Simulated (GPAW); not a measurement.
# CsGeBr3 (R3m) in GPAW: convergence with density grid spacing (A)

Aim: find how far density grid spacing (A) must go before the results for CsGeBr3 settle, at r2SCAN. This setting moves, with any that are tied to it; all else stays.

All numbers are computed with GPAW 26.7.0; they aren't measurements. Logs are shortened: lines on timing, memory, paths and dates and some standing lists are left out, and cuts for length are marked. The log counts tension as positive stress, the text compression.

## Step 1: Starting point

It takes space group R3m (No. 160, trigonal). Conventional cell: a = 7.939 Å, b = 7.939 Å, c = 10.005 Å, α = 90.00°, β = 90.00°, γ = 120.00°. Cs (site symmetry 3m) has 12 Br at 3.97 to 4.09 Å as nearest neighbours. Br (site symmetry m) has 1 Ge at 2.55 Å as nearest neighbours. Ge (site symmetry 3m) has 3 Br at 2.55 Å as nearest neighbours.

The cell comes from a database or a generator and needn't be the stable form of this composition.

## Step 2: With density grid spacing (A) 0.24

File run.py:

```python
from ase import Atoms
from ase.dft.bandgap import bandgap
from ase.io import write
from ase.units import GPa
from gpaw import GPAW, PW

atoms = Atoms(['Cs', 'Br', 'Br', 'Br', 'Ge'],
              cell=[[3.9692828316, 2.2916665113, 3.3349688208],
                    [-3.9692828316, 2.2916665113, 3.3349688208],
                    [0.0, -4.5833330226, 3.3349688208]],
              scaled_positions=[[0.00130404, 0.00130404, 0.00130404],
                                [0.50547246, 0.02866813, 0.50547246],
                                [0.50547246, 0.50547246, 0.02866813],
                                [0.02866813, 0.50547246, 0.50547246],
                                [0.47708291, 0.47708291, 0.47708291]],
              pbc=True)

calc = GPAW(mode=PW(600),
            h=0.24,
            xc='MGGA_X_R2SCAN+MGGA_C_R2SCAN',
            kpts={'size': (3, 3, 3), 'gamma': True},
            occupations={'name': 'fermi-dirac', 'width': 0.05},
            nbands=31,
            convergence={'density': 1e-05, 'energy': 1e-05},
            maxiter=100,
            txt='gpaw.txt')
atoms.calc = calc
energy = atoms.get_potential_energy()
forces = atoms.get_forces()
stress = atoms.get_stress()
calc.write('gs.gpw')
write('result.traj', atoms)
print(f'Energy: {energy:.6f} eV')
print('Forces (eV/A):')
print(forces.round(4))
print('Stress (GPa):', (stress / GPa).round(3))
print('Fermi level:', round(calc.get_fermi_level(), 4), 'eV')
print(f'Gap: {bandgap(calc)[0]:.4f} eV, direct: {bandgap(calc, direct=True)[0]:.4f} eV')
```

Potentials or basis: GPAW PAW data sets (gpaw-data 1.2.1), pw.

Run with:

```console
$ OMP_NUM_THREADS=1 python run.py
```

gpaw.txt:

```text
__  _  _
 | _ |_)|_||  |
 |__||  | ||/\| - 26.7.0

Input parameters:
  mode=PW(ecut=600.0),
  convergence={'density': 1e-05, 'energy': 1e-05},
  h=0.24,
  kpts=MonkhorstPack(size=(3, 3, 3), gamma=True),
  maxiter=100,
  nbands=31,
  occupations=Occupations(name='fermi-dirac', width=0.05),
  xc=XC(name='MGGA_X_R2SCAN+MGGA_C_R2SCAN')

Diagonalizing LCAO Hamiltonian
Converting LCAO to pw mode

            Ger

       Br       Br

            Cs

Atoms  # Å, Bohr magnetons
|   | symbol |         x |         y |        z |    initial magnetic moments |
|---|--------|-----------|-----------|----------|-----------------------------|
| 0 |     Cs | -0.000000 |  0.000000 | 0.013047 | ( 0.0000,  0.0000,  0.0000) |
| 1 |     Br |  1.892571 | -1.092677 | 3.467077 | ( 0.0000,  0.0000,  0.0000) |
| 2 |     Br | -0.000000 |  2.185353 | 3.467077 | ( 0.0000,  0.0000,  0.0000) |
| 3 |     Br | -1.892571 | -1.092677 | 3.467077 | ( 0.0000,  0.0000,  0.0000) |
| 4 |     Ge |  0.000000 | -0.000000 | 4.773170 | ( 0.0000,  0.0000,  0.0000) |

Unit cell  # Å
| periodic |         x |         y |        z |  lengths |    angles |
|----------|-----------|-----------|----------|----------|-----------|
|      yes |  3.969283 |  2.291667 | 3.334969 | 5.668241 | 88.896874 |
|      yes | -3.969283 |  2.291667 | 3.334969 | 5.668241 | 88.896874 |
|      yes |  0.000000 | -4.583333 | 3.334969 | 5.668241 | 88.896874 |

Number of symmetries: 6
Symmetry operations  # r_c * U_cc + t_c -> r_c
|   | kind |            matrix            |
|---|------|------------------------------|
| 0 |  E   |  1, 0, 0,  0, 1, 0,  0, 0, 1 |
| 1 |  σ   |  1, 0, 0,  0, 0, 1,  0, 1, 0 |
| 2 |  σ   |  0, 1, 0,  1, 0, 0,  0, 0, 1 |
| 3 |  C3  |  0, 1, 0,  0, 0, 1,  1, 0, 0 |
| 4 |  C3  |  0, 0, 1,  1, 0, 0,  0, 1, 0 |
| 5 |  σ   |  0, 0, 1,  0, 1, 0,  1, 0, 0 |

BZ-sampling:
  Number of BZ points: 27
  Number of IBZ points: 6

  Monkhorst-Pack size: [3, 3, 3]
  Monkhorst-Pack shift: [0, 0, 0]

K-points  # in reciprocal-cell coordinates
|   |                                coordinates |     weight |
[... 123 lines left out ...]
occupation numbers:
  Fermi-Dirac:
    width: 0.0500  # eV

poisson solver:
  ecut: 4800.0  # eV

xc functional:
  name: MGGA_X_R2SCAN+MGGA_C_R2SCAN with 2 nearest neighbor stencil

convergence criteria:
- Maximum integral of absolute [dens]ity change: 1e-05 electrons / valence electron
- Maximum [total energy] change in last 3 cyles: 1e-05 eV / valence electron
- Maximum integral of absolute [eigenst]ate change: 4e-08 eV^2 / valence electron
maximum number of iterations: 100

SCF iterations
|iter     | |      energy | eigst |  dens |
|---------|-|-------------|-------|-------|
|iter:   1| |  -77.932762 | -0.79 |       |
|iter:   2| |  -69.485383 | -2.00 | -1.27 |
|iter:   3| |  -70.528968 | -1.37 | -1.26 |
|iter:   4| |  -69.246802 | -1.67 | -0.98 |
|iter:   5| |  -69.242027 | -3.16 | -1.73 |
|iter:   6| |  -69.244233 | -4.28 | -2.28 |
|iter:   7| |  -69.244514 | -5.16 | -2.79 |
|iter:   8| |  -69.244510c| -5.87 | -3.28 |
|iter:   9| |  -69.244510c| -7.30 | -3.94 |
|iter:  10| |  -69.244510c| -8.43c| -4.49 |
|iter:  11| |  -69.244510c| -8.36c| -5.21c|

Converged in 11 steps
Energy contributions relative to reference atoms: (reference = -481604.457526)

Energy contributions:
  Kinetic:           7.414065
  Coulomb:          -7.025414
  Zero:             -1.074958
  External:          0.000000
  Xc:              -68.558203
  Entropy:          -0.000000
  Spinorbit:         0.000000
  ----------------------------
  Free energy:     -69.244510
  Extrapolated:    -69.244510

dipole moment: (-0.000000, -0.000000, -87.039674)  # |e|*Ang

Fermi level: 3.342
Eigenvalues  # (at kpt = [0.000, 0.000, 0.000])
| band index |      eig [eV] | occ [0-2] |
|------------|---------------|-----------|
|          0 |       -19.394 |     2.000 |
|        ... |               |           |
|          9 |        -2.315 |     2.000 |
|         10 |        -1.648 |     2.000 |
|         11 |         0.024 |     2.000 |
|         12 |         0.024 |     2.000 |
|         13 |         0.166 |     2.000 |
|         14 |         0.294 |     2.000 |
[... 8 lines left out ...]
|         23 |         8.623 |     0.000 |
|         24 |         8.623 |     0.000 |
|        ... |               |           |
|         30 |        13.129 |     0.000 |

Gap: 3.705 eV
Transition (v -> c):
  (s=0, k=3, n=16, [0.33, 0.33, -0.33]) -> (s=0, k=3, n=17, [0.33, 0.33, -0.33])
No difference between direct/indirect transitions

Forces  # eV/Ang
|        x |        y |        z |
|----------|----------|----------|
|  0.00000 | -0.00000 |  0.00086 |  # Cs   0
|  0.03879 | -0.02239 | -0.04510 |  # Br   1
|  0.00000 |  0.04479 | -0.04510 |  # Br   2
| -0.03879 | -0.02239 | -0.04510 |  # Br   3
|  0.00000 | -0.00000 |  0.14233 |  # Ge   4

Stress tensor  # eV/Ang^3
|        x |         y |         z |
|----------|-----------|-----------|
| 0.001618 |  0.000000 |  0.000000 |
| 0.000000 |  0.001618 | -0.000000 |
| 0.000000 | -0.000000 |  0.001465 |

# Writing to gs.gpw (mode='')
```

stdout:

```text
Energy: -69.244510 eV
Forces (eV/A):
[[ 0.     -0.      0.0009]
 [ 0.0388 -0.0224 -0.0451]
 [ 0.      0.0448 -0.0451]
 [-0.0388 -0.0224 -0.0451]
 [ 0.     -0.      0.1423]]
Stress (GPa): [ 0.259  0.259  0.235 -0.     0.     0.   ]
Fermi level: 3.3425 eV
Gap: 3.7051 eV, direct: 3.7051 eV
```

Wall time 37 s (1 thread of Arm Neoverse V1, shared host); peak memory 0.33 GiB.

Results:

| Item | Value |
| --- | --- |
| Free energy | -69.2445 eV |
| Pressure | -0.3 GPa |
| Largest force | 0.142 eV/Å |
| Band gap on the k mesh | 3.71 eV, direct |

## Step 3: With density grid spacing (A) 0.2

run.py, as its differences from that of step 2:

```diff
@@ -18,3 +18,3 @@
 calc = GPAW(mode=PW(600),
-            h=0.24,
+            h=0.2,
             xc='MGGA_X_R2SCAN+MGGA_C_R2SCAN',
```

Potentials or basis: GPAW PAW data sets (gpaw-data 1.2.1), pw.

Run with:

```console
$ OMP_NUM_THREADS=1 python run.py
```

It took 54 s on 1 thread of Arm Neoverse V1, shared host; peak memory 0.34 GiB.

Results:

```
Free energy            : -69.2393 eV
Pressure               : -0.3 GPa
Largest force          : 0.141 eV/Å
Band gap on the k mesh : 3.71 eV, direct
```

## Step 4: With density grid spacing (A) 0.17

run.py, as its differences from that of step 3:

```diff
@@ -18,3 +18,3 @@
 calc = GPAW(mode=PW(600),
-            h=0.2,
+            h=0.17,
             xc='MGGA_X_R2SCAN+MGGA_C_R2SCAN',
```

Run with:

```console
$ OMP_NUM_THREADS=1 python run.py
```

Wall time 81 s (1 thread of Arm Neoverse V1, shared host); peak memory 0.37 GiB.

Results:

```
Free energy            : -69.2382 eV
Pressure               : -0.3 GPa
Largest force          : 0.141 eV/Å
Band gap on the k mesh : 3.71 eV, direct
```

## Step 5: With density grid spacing (A) 0.15

run.py, as its differences from that of step 4:

```diff
@@ -18,3 +18,3 @@
 calc = GPAW(mode=PW(600),
-            h=0.17,
+            h=0.15,
             xc='MGGA_X_R2SCAN+MGGA_C_R2SCAN',
```

Run with:

```console
$ OMP_NUM_THREADS=1 python run.py
```

Run time: 1.7 min. Hardware: 1 thread of Arm Neoverse V1, shared host; peak memory 0.4 GiB.

Results (log left out):

- Free energy: -69.2378 eV
- Pressure: -0.3 GPa
- Largest force: 0.141 eV/Å
- Band gap on the k mesh: 3.71 eV, direct

## Step 6: With density grid spacing (A) 0.13

run.py, as its differences from that of step 5:

```diff
@@ -18,3 +18,3 @@
 calc = GPAW(mode=PW(600),
-            h=0.15,
+            h=0.13,
             xc='MGGA_X_R2SCAN+MGGA_C_R2SCAN',
```

Potentials or basis: GPAW PAW data sets (gpaw-data 1.2.1), pw.

Run with:

```console
$ OMP_NUM_THREADS=1 python run.py
```

Wall time 2.5 min (1 thread of Arm Neoverse V1, shared host); peak memory 0.44 GiB.

Results (log left out):

| Property | Result |
| --- | --- |
| Free energy | -69.2376 eV |
| Pressure | -0.3 GPa |
| Largest force | 0.140 eV/Å |
| Band gap on the k mesh | 3.71 eV, direct |

## Step 7: With density grid spacing (A) 0.11

run.py, as its differences from that of step 6:

```diff
@@ -18,3 +18,3 @@
 calc = GPAW(mode=PW(600),
-            h=0.13,
+            h=0.11,
             xc='MGGA_X_R2SCAN+MGGA_C_R2SCAN',
```

Run with:

```console
$ OMP_NUM_THREADS=1 python run.py
```

Run time: 3.9 min. Hardware: 1 thread of Arm Neoverse V1, shared host; peak memory 0.55 GiB.

Results (log left out):

```
Free energy            : -69.2375 eV
Pressure               : -0.3 GPa
Largest force          : 0.140 eV/Å
Band gap on the k mesh : 3.71 eV, direct
```

## Step 8: With density grid spacing (A) 0.09

run.py, as its differences from that of step 7:

```diff
@@ -18,3 +18,3 @@
 calc = GPAW(mode=PW(600),
-            h=0.11,
+            h=0.09,
             xc='MGGA_X_R2SCAN+MGGA_C_R2SCAN',
```

Run with:

```console
$ OMP_NUM_THREADS=1 python run.py
```

Wall time 6.7 min (1 thread of Arm Neoverse V1, shared host); peak memory 0.7 GiB.

It converged, with:

* Free energy: -69.2374 eV
* Pressure: -0.3 GPa
* Largest force: 0.140 eV/Å
* Band gap on the k mesh: 3.71 eV, direct

## Step 9: Summary

| density grid spacing (A) | energy less the tightest run, at zero smearing (meV/atom) | SCF cycles | CPU time (s) | peak memory (GiB) |
| --- | --- | --- | --- | --- |
| 0.24 | -1.43 | 11 | 37 | 0.33 |
| 0.2 | -0.38 | 11 | 54 | 0.34 |
| 0.17 | -0.17 | 11 | 81 | 0.37 |
| 0.15 | -0.09 | 11 | 100 | 0.4 |
| 0.13 | -0.05 | 11 | 150 | 0.44 |
| 0.11 | -0.02 | 11 | 240 | 0.55 |
| 0.09 | 0.00 | 11 | 400 | 0.7 |

Against the tightest run, the energy stays within 1 meV/atom from 0.2 on. The tightest run that finished is the yardstick and may itself not be fully converged.

Caveats: the PAW data sets were made with another functional, which shifts forces and pressure a little; spin-orbit coupling is left out, which moves the levels of the heavy elements; an odd mesh through Γ misses points on the zone boundary, where band edges often lie.
